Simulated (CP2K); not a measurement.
Runs of CP2K 2026.2 on CuO. The typed cell holds 4 atoms: a = 2.880 Å, b = 2.880 Å, c = 5.176 Å, α = 89.81°, β = 89.81°, γ = 89.22°. The cell comes from a database or a generator and needn't be the stable form of this composition.

```tsv
level	cutoff of the non-local correlation (Ry)	gap on the mesh (eV)	pressure (GPa)	largest force (eV/Å)
LDA	-	none	(a)	0.02
optB88-vdW	300	none	8.5	0.04
RPBE	-	none	(b)	0.02
PBEsol	-	none	1.7	0.03
PW91	-	none	8.2	0.04
```

Alike in all rows: task atomic charges; potentials or basis POTENTIAL_UZH Cu GTH-PBE-q11, O GTH-PBE-q6; TZVP-MOLOPT-PBE-GTH basis; no spin polarisation; cell as given; k mesh 9 × 9 × 5; smearing fermi-dirac 0.05 eV.

Question: Estimate the missing entries.

Answer: (a) -2.9; (b) 12.9.

Caveats: the potentials were made for another functional, which shifts forces and pressure; the basis of atomic orbitals isn't converged, which shifts pressures, moduli and gaps; the run has no spin polarisation; semilocal functionals often make such compounds metallic where correlation or magnetic order opens a gap, which also shifts bond lengths.

A gap of «none» marks a metal or a gap under the smearing width.

Runs at the PBE level aren't shown here.

Time and hardware: 5 timed runs behind this (inputs of 4 atoms) needed 4.2 to 6 min of wall time each (median 5.7 min), on 2 MPI ranks of Intel Xeon Platinum 8488C (Sapphire Rapids). Launch command: `OMP_NUM_THREADS=1 mpirun -n 2 cp2k.psmp -i cuo_charges.inp -o cuo_charges.out`. The hosts were shared, so the times are rough.
